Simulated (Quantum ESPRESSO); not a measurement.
## InTe in Quantum ESPRESSO: the effect of functional

InTe:

```
CELL_PARAMETERS angstrom
0.00000 3.08000 3.08000
3.08000 0.00000 3.08000
3.08000 3.08000 0.00000
ATOMIC_POSITIONS crystal
Te 0.50000 0.50000 0.50000
In 0.00000 0.00000 0.00000
```

Alike in all runs:

- Program: Quantum ESPRESSO 7.5
- Task: band structure
- Potentials or basis: SG15 PBE 1.2
- Cutoff: 952 eV
- Density cutoff: 3810 eV
- k mesh: 6 × 6 × 6
- Occupations: fermi-dirac, width 0.05 eV
- Spin: no spin polarisation

```csv
functional,pressure (GPa)
r2SCAN,0.5
SCAN,?
M06L,4.7
```

**Question.** What does the run with functional SCAN give?

**Answer.** Pressure -0.2 GPa.

Caveats: the potentials were made for another functional, which shifts forces and pressure.

Run times: 3 timed runs behind this (inputs of 2 atoms) needed 8.9 to 12 min of wall time each, on one thread of AMD EPYC 7B13 (Zen 3). The hosts were shared, so the times are rough.
